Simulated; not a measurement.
**CsHgCl₃ under pressure: fit and missing row**

CsHgCl₃, Pm-3m, a = 5.269 Å. The structure is a COD entry; whether it is the stable form wasn't checked. The program: PBEsol, PAW, 420 eV, Γ-centred 8×8×8 mesh on 5 atoms, Gaussian smearing 0.10 eV; no spin polarisation. Cell and atoms are relaxed at each pressure, and no other structure is tried, so the rows at high pressure may lie past a change of phase.

```tsv
V (Å³/atom)	P (GPa)
17.722	60.00
?	29.99
23.032	15.05
24.990	8.08
27.206	2.99
29.262	-0.02
32.972	-3.00
```

Problem. Take V0 = 29.262 Å³/atom, count pressures from its P0 = -0.02 GPa, fit the third-order Birch–Murnaghan form to the other rows, and predict the missing volume.

Solution. With the Eulerian strain f = ½[(V0/V)^(2/3) − 1] and y = (P − P0)/[3f(1 + 2f)^(5/2)], the form is the line y = B0 + 1.5 B0 (B0′ − 4) f. Rows (f, y): 0.19850, 43.7; 0.08652, 39.0; 0.05547, 37.4; 0.02488, 35.7; -0.03825, 31.7. Means f = 0.06542, y = 37.500; Σ(Δf)² = 0.03065, ΣΔfΔy = 1.532; the slope is their ratio. y = 34.23 + 49.99 f GPa, so B0 = 34.2 GPa and B0′ = 4 + 2 × (49.99)/(3 × 34.23) = 4.97. P = 29.99 GPa is met at f = 0.13459 (y = 40.96), so V = V0 (1 + 2f)^(−3/2) = 20.465 Å³/atom. The run gave 20.485 Å³/atom, so the fit is 0.020 Å³/atom too low, within the rms miss on the fitted rows (0.056 Å³/atom).

Spin–orbit coupling is left out, which can shift energies with elements as heavy as these.

Symmetry holds off the tilts and polar distortions that many cubic perovskites undergo.

Timing: 7 of the runs behind this (inputs of 5 atoms) needed 9.4 to 36 s of wall time each (median 26 s), on one thread of Intel Xeon 6975P-C (Granite Rapids) or Intel Xeon Platinum 8488C (Sapphire Rapids). For example: PBEsol cell relaxation, 9.4 s. Launch command: `dft run input.yaml --threads 1 --pin off --max-ram 2560MiB --backend cpu --events-out ev --progress --plain --runs-dir out`. The hosts were shared, and the program was a development build.
